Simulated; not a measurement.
SiO2:

```
Si O
1.0
    -2.47729    2.47729    3.65567
     2.47729   -2.47729    3.65567
     2.47729    2.47729   -3.65567
Si O
2 4
Cartesian
  0.0000 2.4773 1.8278
  0.0000 0.0000 0.0000
  -0.4795 3.7159 0.9139
  -1.2386 1.9978 2.7418
  1.2386 2.9568 2.7418
  0.4795 1.2386 0.9139
```

The cell comes from a database or a generator and needn't be the stable form of this composition.

| Item | Value |
| --- | --- |
| Program | unnamed code |
| Task | relaxation of cell and atoms |
| Functional | PBE |
| Potentials or basis | built-in PAW |
| Cutoff | 420 eV (not typed: the program's choice for these potentials) |
| k mesh | 8 × 8 × 8 |
| Occupations | fermi-dirac, width 0.05 eV |
| Spin | no spin polarisation |

At the start: volume 14.96 Å³/atom.

Task: How do energy, volume and symmetry change on relaxing?

Result: It ends after 8 steps and the volume is 15.52 Å³/atom (+3.8 %); space group I-42d (No. 122, to 0.05 Å).

The path:
```
step  energy change (eV)  largest force (eV/Å)  volume (Å³)
   1              0.0000                0.2707        89.74
   2             -0.0197                0.1370        90.97
   3             -0.0244                0.0006        92.33
   4             -0.0242                0.0037        92.39
   5             -0.0343                0.0036        92.39
   6             -0.0334                0.0090        92.80
   7             -0.0326                0.0028        93.12
   8             -0.0349                0.0028        93.12
```

Final structure:
```
Si O
1.0
    -2.51307    2.51307    3.68602
     2.51307   -2.51307    3.68602
     2.51307    2.51307   -3.68602
Si O
2 4
Direct
  0.75000 0.25000 0.50000
  0.00000 0.00000 0.00000
  0.87500 0.03251 0.65751
  0.78251 0.12500 0.15751
  0.96749 0.62500 0.84249
  0.37500 0.21749 0.34249
```

Caveat: the plane-wave basis is chosen anew once the cell has moved, so the energies of steps on either side of that aren't comparable; the pressure holds a Pulay correction of +0.5 GPa for the finite cutoff.

Run time: the PBE cell relaxation behind this (6 atoms in its input) needed 52 s (wall time) on 2 threads of Arm Neoverse V1, with a peak memory of 0.4 GiB. The command was `dft run input.yaml --threads 2 --pin off --max-ram 5632MiB --backend cpu --events-out ev --progress --plain --runs-dir out`. The host was shared, and the program was a development build.
